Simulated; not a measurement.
**Ge: a line through an energy map**

How does the energy of Ge (Fd-3m, No. 227; 2 atoms in the cell) vary with normal strain along z, at engineering shear strain xy = 0.0 %?

Method: DFT LDA, scalar-relativistic, plane waves, PAW.

## (1) Starting point

The structure is cubic, space group Fd-3m (No. 227). Conventional cell: a = 5.622 Å, b = 5.622 Å, c = 5.622 Å, α = 90.00°, β = 90.00°, γ = 90.00°. Around Ge (site symmetry -43m) lie 4 Ge at 2.43 Å.

As a file:

```
Ge
1.0
     0.00000    2.81091    2.81091
     2.81091    0.00000    2.81091
     2.81091    2.81091    0.00000
Ge
2
Cartesian
  2.8109 2.8109 2.8109
  4.2164 4.2164 4.2164
```

This cell was relaxed beforehand with the same method: volume 22.21 Å³/atom, gap on the mesh none (metal).

## (2) The scan

The energy is mapped over two homogeneous strains (x along [1 0 0], y along [0 1 0], z along [0 0 1] of the conventional cell).

- engineering shear strain xy: 7 values from −8.0 to 8.0 %
- normal strain along z: 7 values from −4.00 to 4.00 %

Nothing else is relaxed (fractional coordinates fixed). Energies count from the relaxed crystal. Points are written as (first, second).

## (3) The run at (0.0 %, −4.00 %)

The input, input.yaml:

```yaml
crystal:
  lattice:
    - [0.0, 2.8109115346, 2.6984750732]
    - [2.8109115346, 0.0, 2.6984750732]
    - [2.8109115346, 2.8109115346, 0.0]
  atoms:
    - { symbol: Ge, position: [0.5, 0.5, 0.5] }
    - { symbol: Ge, position: [0.75, 0.75, 0.75] }
basis:
  ecutwfc: 420
kpoints:
  mp_grid: { grid: [14, 14, 14] }
hamiltonian:
  xc: lda
scf:
  occupations: { method: gaussian, width: 0.15 }
output:
  forces: true
  stress: true
  eigenvalues: true
```

On the command line:

```
$ dft run input.yaml --threads 1 --pin off --max-ram 2048MiB --backend cpu --events-out ev --progress --plain --runs-dir out
```

Further runs follow: the other points of the line.

**Question.** What will these runs give? Wanted: for each run, normal strain along z; energy; slope; pressure.

**Answer**, as computed:

```
normal strain along z (%)  step  energy (meV/atom)  slope (meV/atom per %)  pressure (GPa)
                    −4.00     3               14.0                    −7.1            3.22
                    −2.67     4                6.2                    −4.7            2.08
                    −1.33     5                1.5                    −2.3            1.01
                     0.00     –                0.0                     0.0            0.02
                     1.33     6                1.4                     2.1           −0.89
                     2.67     7                5.7                     4.2           −1.74
                     4.00     8               12.7                     6.2           −2.52
```

Energies count from the relaxed crystal. Rows without a step come from runs not printed here or follow by symmetry. Slopes come from the forces (and the stress, where the cell changes), not from differences of energies.

What this shows: Along the line the energy is lowest at 0.00 %, 0.0 meV/atom from the zero. Energies and slopes round the minimum, fitted together, put the minimum at 0.020 %, with a curvature of about 1.7 meV/atom per %². Divided by the reference volume, that is a stiffness of about 120 GPa for this pattern of strain, with the ions clamped. The highest point computed, at −4.00 %, lies 14.0 meV/atom above the lowest. This is one cut through a surface in two coordinates; it holds the lowest point sampled, which need not be a minimum.

**Sources of the measured values.**

The values are for bulk germanium in the cubic diamond structure (Fd-3m); all but the Raman line are taken from reference works and serve as general guides rather than fine tests. The room-temperature lattice constant is 0.5658 nm [5] and the density at 298 K is 5.3234 g/cm³ [6]; the two agree to within 0.1%. At room temperature the linear thermal expansion coefficient is 5.8 × 10⁻⁶ /K and the specific heat is 0.31 J/(g K) [7]. The room-temperature elastic constants are C11 = 1.289, C12 = 0.483 and C44 = 0.671, in units of 10¹² dyn/cm² [3]. Coherent inelastic neutron scattering at room temperature puts the zone-centre optical phonon at 9.02 ± 0.02 THz [1]. Micro-Raman scattering with 488 nm excitation gives 301 cm⁻¹ for the same mode in a bulk reference sample [8], which agrees within the neutron uncertainty. At X the neutron frequencies are 2.38 ± 0.02 THz (TA), 7.14 ± 0.02 THz (the degenerate LA/LO mode) and 8.17 ± 0.03 THz (TO) [1]. At L they are 1.87 ± 0.02 THz (TA), 6.63 ± 0.04 THz (LA), 7.27 ± 0.02 THz (the optical mode of L1 symmetry) and 8.55 ± 0.03 THz (TO) [1].

The fundamental gap is indirect, from Γ8 to L6, and magnetotransmission at 1.5 K gives 0.744 ± 0.001 eV [4]. The 1S indirect exciton, measured at 2.1 and 5.1 K, lies at 0.74046 ± 0.00003 eV [4], lower by the exciton binding energy of roughly 4 meV, so it is not itself the band gap. The direct gap at Γ, from magnetoabsorption, is 0.898 ± 0.001 eV at 1.5 K and 0.805 ± 0.001 eV at 293 K [4], a fall of 0.093 eV on warming. Electroreflectance at 10 K gives a valence-band spin-orbit splitting of 0.297 eV [4]. A static calculation without spin-orbit coupling misses the rise of the valence-band top by a third of this splitting, about 0.1 eV, as well as the zero-point lowering of the gaps, and both omissions make its gaps larger. The pressure coefficients are 5 × 10⁻⁶ eV cm²/kgf for the indirect gap and 12 × 10⁻⁶ eV cm²/kgf for the direct gap [9], or about 0.05 and 0.12 eV/GPa. The static dielectric constant at room temperature is 16.0 [7].

Cyclotron and magnetophonon resonance over 30–100 K give electron masses at the L minimum of 0.0807 ± 0.0008 m0 (transverse) and 1.57 ± 0.03 m0 (longitudinal) [2]. At 30 K the electron mass at Γ is 0.0380 ± 0.0005 m0 from piezomagnetoreflectance, and the split-off hole mass is 0.095 ± 0.007 m0 from piezomagnetoabsorption [2]. Cyclotron resonance at 4 K, with the field along [100], [110] and [111] in turn, gives heavy-hole masses of 0.284 ± 0.001, 0.352 ± 0.004 and 0.376 ± 0.001 m0, and light-hole masses of 0.0438 ± 0.0003, 0.0430 ± 0.0003 and 0.0426 ± 0.0002 m0 [2]. These hole masses describe orbits around the field direction, not the band curvature along it.

Sources

[1] a printed reference work, on heat capacities and phonon frequencies of group IV semiconductors
[2] a printed reference work, on effective masses and transport in group IV semiconductors
[3] a printed reference work, on silicon and semiconductor properties for mechanical sensors
[4] a printed reference work, on band gaps and excitons of Group IV semiconductors
[5] a printed reference work, on introduction to compound semiconductors and their properties
[6] a printed reference work, on unit conversions and silicon and germanium properties
[7] a printed reference work, on semiconductor property tables for germanium, silicon, gallium arsenide
[8] "Defect-free high Sn-content GeSn on insulator grown by rapid melting growth" (2016, doi:10.1038/srep38386)
[9] a printed reference work, on pressure dependence of semiconductor energy gaps

Time and hardware: 8 timed runs behind this (inputs of 2 atoms) took 5.5 s to 5.2 min of wall time each (median 7.6 s), on one thread of AMD EPYC 7R43 (Zen 3). For example: LDA single point (6 runs), 5.5 to 7.6 s each; LDA cell relaxation, 12 s. This isn't a like-for-like benchmark. The hosts were shared, so the times are rough. The program was a development build.
